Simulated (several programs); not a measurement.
**TlCl (Fm-3m) from semi-empirical methods to plane-wave DFT**

TlCl (Fm-3m) from a database structure, relaxed with r2SCAN+rVV10 in the unnamed code, was computed with several methods. The symmetry is Fm-3m (No. 225, cubic); conventional cell a = 6.360 Å, 32.16 Å³ an atom. Tl has 6 Cl at 3.18 Å; Cl has 6 Tl at 3.18 Å. Calculated for a static, non-magnetic cell.

```yaml
crystal:
  lattice:
    - [0.00000, 3.17998, 3.17998]
    - [3.17998, 0.00000, 3.17998]
    - [3.17998, 3.17998, 0.00000]
  atoms:
    - { symbol: Tl, position: [0.00000, 0.00000, 0.00000] }
    - { symbol: Cl, position: [0.50000, 0.50000, 0.50000] }
```

Gaps and times are for a single point on this cell; volume and bulk modulus come from each method's own relaxation or energy curve at fixed shape. Times are rough, from shared hosts (Arm Neoverse V1; Intel Xeon Platinum 8488C), and each method has its own mesh and cell size. A star marks a curve whose lowest point is an end point. PM6 (MOPAC), PM7 (MOPAC), GFN1-xTB (tblite), GFN2-xTB (tblite) treat a cluster of cells at its zone centre, which samples few k points: where these miss a band edge, the gap comes out too large for that reason alone. Gaps from k meshes are read at a limited set of points (mesh, symmetry points, PBE's band edges), so each method's own least gap may be somewhat smaller. xTB and the PM methods were fitted mostly to molecules, and can miss a solid's gap by electronvolts. Minimal bases can be far off for gaps. Times of the plane-wave ladder aren't listed, since it ran on unlike processors and cards. GLLB-SC's gap includes the derivative discontinuity. G0W0 is at finite bands, cutoff and mesh. d marks a direct gap, i an indirect one (no mark: not told apart), a dash a value that wasn't computed or didn't pass its checks.

```json
{"method": "PBE-D3(BJ)", "kind": "semilocal", "gap (eV)": "–", "own volume (Å³/atom)": "33.76", "bulk modulus (GPa)": "–", "atoms computed": "2", "processor time": "–"}
{"method": "r2SCAN+rVV10", "kind": "semilocal", "gap (eV)": "–", "own volume (Å³/atom)": "32.16", "bulk modulus (GPa)": "–", "atoms computed": "2", "processor time": "–"}
{"method": "PBE-D4", "kind": "semilocal", "gap (eV)": "–", "own volume (Å³/atom)": "35.08", "bulk modulus (GPa)": "–", "atoms computed": "2", "processor time": "–"}
{"method": "light PBE (260 eV and a coarse mesh)", "kind": "light plane-wave", "gap (eV)": "2.30 d", "own volume (Å³/atom)": "–", "bulk modulus (GPa)": "–", "atoms computed": "2", "processor time": "0.89 s"}
{"method": "LDA", "kind": "semilocal", "gap (eV)": "2.04 d", "own volume (Å³/atom)": "–", "bulk modulus (GPa)": "–", "atoms computed": "2", "processor time": "–"}
{"method": "GFN1-xTB (tblite)", "kind": "tight binding", "gap (eV)": "2.15", "own volume (Å³/atom)": "–", "bulk modulus (GPa)": "–", "atoms computed": "cluster", "processor time": "–"}
{"method": "PBE", "kind": "semilocal", "gap (eV)": "2.28 d", "own volume (Å³/atom)": "–", "bulk modulus (GPa)": "–", "atoms computed": "2", "processor time": "–"}
{"method": "PBE/single zeta (GPAW)", "kind": "small basis", "gap (eV)": "2.12 d", "own volume (Å³/atom)": "–", "bulk modulus (GPa)": "–", "atoms computed": "2", "processor time": "–"}
{"method": "GFN2-xTB (tblite)", "kind": "tight binding", "gap (eV)": "3.98", "own volume (Å³/atom)": "–", "bulk modulus (GPa)": "–", "atoms computed": "cluster", "processor time": "–"}
{"method": "PBE/SZV (CP2K)", "kind": "small basis", "gap (eV)": "2.10 d", "own volume (Å³/atom)": "34.97", "bulk modulus (GPa)": "26", "atoms computed": "2", "processor time": "–"}
{"method": "r2SCAN", "kind": "semilocal", "gap (eV)": "2.58 d", "own volume (Å³/atom)": "–", "bulk modulus (GPa)": "–", "atoms computed": "2", "processor time": "–"}
{"method": "PBE+SOC", "kind": "semilocal", "gap (eV)": "2.06 d", "own volume (Å³/atom)": "–", "bulk modulus (GPa)": "–", "atoms computed": "2", "processor time": "–"}
{"method": "GLLB-SC (GPAW)", "kind": "model potential", "gap (eV)": "4.17", "own volume (Å³/atom)": "–", "bulk modulus (GPa)": "–", "atoms computed": "2", "processor time": "–"}
{"method": "PM7 (MOPAC)", "kind": "semi-empirical", "gap (eV)": "9.09", "own volume (Å³/atom)": "–", "bulk modulus (GPa)": "–", "atoms computed": "cluster", "processor time": "–"}
{"method": "PBE/DZVP (CP2K)", "kind": "small basis", "gap (eV)": "2.25 d", "own volume (Å³/atom)": "35.19*", "bulk modulus (GPa)": "18*", "atoms computed": "2", "processor time": "–"}
{"method": "LC-ωPBE", "kind": "hybrid", "gap (eV)": "7.40 d", "own volume (Å³/atom)": "–", "bulk modulus (GPa)": "–", "atoms computed": "2", "processor time": "–"}
{"method": "PBE0", "kind": "hybrid", "gap (eV)": "3.67 d", "own volume (Å³/atom)": "–", "bulk modulus (GPa)": "–", "atoms computed": "2", "processor time": "–"}
{"method": "HSE06", "kind": "hybrid", "gap (eV)": "3.01 d", "own volume (Å³/atom)": "–", "bulk modulus (GPa)": "–", "atoms computed": "2", "processor time": "–"}
{"method": "DDH-PBE0", "kind": "hybrid", "gap (eV)": "3.54 d", "own volume (Å³/atom)": "–", "bulk modulus (GPa)": "–", "atoms computed": "2", "processor time": "–"}
{"method": "Hartree-Fock", "kind": "exact exchange", "gap (eV)": "8.07 d", "own volume (Å³/atom)": "–", "bulk modulus (GPa)": "–", "atoms computed": "2", "processor time": "–"}
{"method": "HSE06+SOC", "kind": "hybrid", "gap (eV)": "2.80 d", "own volume (Å³/atom)": "–", "bulk modulus (GPa)": "–", "atoms computed": "2", "processor time": "–"}
{"method": "G0W0@PBE (220 eV screening cutoff)", "kind": "many-body", "gap (eV)": "3.66", "own volume (Å³/atom)": "–", "bulk modulus (GPa)": "–", "atoms computed": "2", "processor time": "–"}
{"method": "PM6 (MOPAC)", "kind": "semi-empirical", "gap (eV)": "3.24", "own volume (Å³/atom)": "–", "bulk modulus (GPa)": "–", "atoms computed": "cluster", "processor time": "–"}
```

Against HSE06 (3.01 eV) and with closed or daggered gaps left aside, the nearest gap at the points sampled is that of HSE06+SOC (-0.21 eV) and the farthest that of PM7 (MOPAC) (+6.08 eV). HSE06 is only a yardstick of convenience, and nearness to it can be luck.

Only the rows marked +SOC include spin-orbit coupling.
